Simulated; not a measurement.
The system is TlS.

```
Tl S
1.0
     3.59564    0.00000    0.00000
     0.00000    3.59564    0.00000
     0.00000    0.00000    3.59564
Tl S
1 1
Direct
  0.50000 0.50000 0.50000
  0.00000 0.00000 0.00000
```

The cell comes from a database or a generator and needn't be the stable form of this composition.

Program: an electronic-structure code. Alike in all runs: cell as given; cutoff (eV) 161; basis error allowed 0.001 eV/atom.

**Question.** Order these runs on this cell by their pressure, lowest first.
A. level RPBE+D3(BJ); potentials or basis all-electron LAPW, relativistic spinors; spin SOC, no magnetisation; k mesh 5 × 5 × 5; smearing gaussian 0.05 eV
B. level PBEsol; potentials or basis all-electron LAPW, scalar-relativistic; spin off; k mesh 7 × 7 × 7; smearing gaussian 0.02 eV
C. level LDA; potentials or basis all-electron LAPW, scalar-relativistic; spin off; k mesh 7 × 7 × 7; smearing gaussian 0.1 eV

**Answer.** A (-16.2 GPa), C (-5.3 GPa), B (-3.4 GPa).

Caveats: the k mesh is thin for a metal, which can move the energy by tens of meV per atom (some runs); so large a pressure means that the cell lies far from this level's equilibrium, or that cutoff or potentials fall short (some runs); pairwise dispersion overbinds metals, which lowers pressure and volume (some runs).

Runs at the PBE level aren't shown here.

Wall time of the runs with 2 atoms in the input: PBEsol single point, 5.1 s; LDA single point, 7.9 s; RPBE+D3(BJ) band structure with spin-orbit coupling, 38 s. They ran on one thread of Intel Xeon at 2.7 GHz. Each time covers all that its run computed. The hosts were shared, and the program was a development build.
